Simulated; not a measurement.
La:

```
La
1.0
     3.77000    0.00000    0.00000
    -1.88500    3.26492    0.00000
     0.00000    0.00000   12.15900
La
4
Direct
  0.66667 0.33333 0.25000
  0.33333 0.66667 0.75000
  0.00000 0.00000 0.50000
  0.00000 0.00000 0.00000
```

Base run:

| Property | Result |
| --- | --- |
| Program | unnamed code |
| Functional | LDA |
| Potentials or basis | all-electron LAPW, scalar-relativistic |
| Cutoff | 111 eV (chosen from the basis error) |
| Basis error allowed | 0.002 eV/atom |
| k mesh | 8 × 8 × 3 |
| Occupations | fermi-dirac, width 0.05 eV |
| Spin | no spin polarisation |

Its results: pressure -3.6 GPa.

Question: The run is repeated on the same cell with these changes: functional from LDA to r2SCAN. What comes out?

Answer: Pressure -0.1 GPa.

Cost: of two timed runs behind this (inputs of 4 atoms), the shorter took 19 s of wall time and the longer 24 s, on 4 threads of AMD EPYC 7R43 (Zen 3). The hosts were shared with other jobs. The program was a development build.
